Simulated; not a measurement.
# SrC₂: strain energy, fitted

SrC₂, I4/mmm, a = 4.123 Å, c = 6.806 Å. The structure is a COD entry; whether it is the stable form wasn't checked. The program: PBE, PAW, 420 eV, Γ-centred 8×8×4 mesh on 6 atoms, Gaussian smearing 0.02 eV; no spin polarisation. Series: biaxial strain in the a-b plane, c and atoms relaxed; x is the strain in per cent. y is the free energy over the unstrained cell, V0 = 19.284 Å³/atom.

```tsv
x (%)	y (meV/atom)
-6.0	?
-4.0	23.46
-2.0	5.45
0.0	0.00
2.0	4.65
4.0	17.34
6.0	36.32
```

Task: Fit y = c2 x² + c3 x³ to the other rows, turn c2 into a modulus, and predict the missing energy.

Result: Least squares on the rows shown. y = 1.2800 x² − 0.045590 x³. In eV per unit strain² c2 is 12.80; M is the biaxial modulus (E = M V0 ε²): 12.80 × 160.2 / (19.284) = 106 GPa. At x = -6.0 the fit asked for gives 55.93 meV/atom. The run gave 57.06 meV/atom, so the fit is 1.13 meV/atom too low, 2 % of the span of the series, against an rms of 0.12 meV/atom on the fitted rows. The row lies outside the fitted range. With a term in x⁴ added, a fit to the same known rows predicts 56.99 meV/atom, so most of the miss is curvature that the known rows already hold.

Cost: 14 of the runs behind this (inputs of 6 atoms) needed 5.6 to 23 s of wall time each (median 13 s), on one thread (processor not recorded). For example: PBE single point, 5.6 s; PBE cell relaxation (6 runs), 18 to 23 s each. This isn't a like-for-like benchmark. The program was a development build.
